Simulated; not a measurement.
**Sensitivity of the gradients in HgTe to the input**

Cell: a Materials Project structure (computed, not necessarily an observed phase), atoms as given.

Space group P3_221 (No. 154); a = 4.6629, c = 10.4080 Å, γ = 120.00°.

```
site  Wyckoff  site symmetry       x       y       z
  Hg       3a            .2.  0.6883  0.6883  0.0000
  Te       3b            .2.  0.5137  0.5137  0.5000
```

One atom of each set is listed.

Reference run. Level of theory: DFT, PBE, plane waves and PAW (field gradients read without the response of the frozen cores, which leaves them typically 4 to 6 % off), scalar-relativistic, 420 eV cutoff, Γ-centred 7×7×3 k-points, Fermi–Dirac smearing 0.02 eV.

Task: The input is changed as follows: `hamiltonian.hubbard`: not typed → {sites: [{species: Hg, l: p, u_eff: 20.0}]}; `scf.max_iter`: not typed → 50. What happens to V_zz (10²¹ V/m²) and η?

Result: 

| site | V_zz reference | η reference | V_zz changed | η changed |
| --- | --- | --- | --- | --- |
| Hg | -43.2 | 0.08 | -32.0 | 0.06 |
| Te | -35.7 | 0.58 | -60.3 | 0.46 |

The largest change of V_zz is on Te, from -35.7 to -60.3. In per cent, |V_zz| changes by -26 on Hg, +69 on Te (all sites that start above 0.5). At these positions the changed run has forces up to 0.4 eV/Å, so its atoms aren't at their own equilibrium. Its pressure is 15 GPa, against 1 GPa in the reference run. SCF iterations: 6 and 9. The changed input holds an enormous U, so its numbers aren't properties of the crystal.

On the reference run: Spin–orbit coupling is left out, which by the program's warning shifts gradients at and beside heavy atoms such as Hg by some per cent, and by up to a factor of two.

Run times: of two timed runs behind this (inputs of 6 atoms), the shorter needed 12 s of wall time and the longer 17 s, on one thread of Intel Xeon 6975P-C (Granite Rapids). Launch command: `dft run input.yaml --threads 1 --pin off --max-ram 3072MiB --backend cpu --events-out ev --progress --plain --runs-dir out`. The hosts were shared with other jobs. The program was a development build.
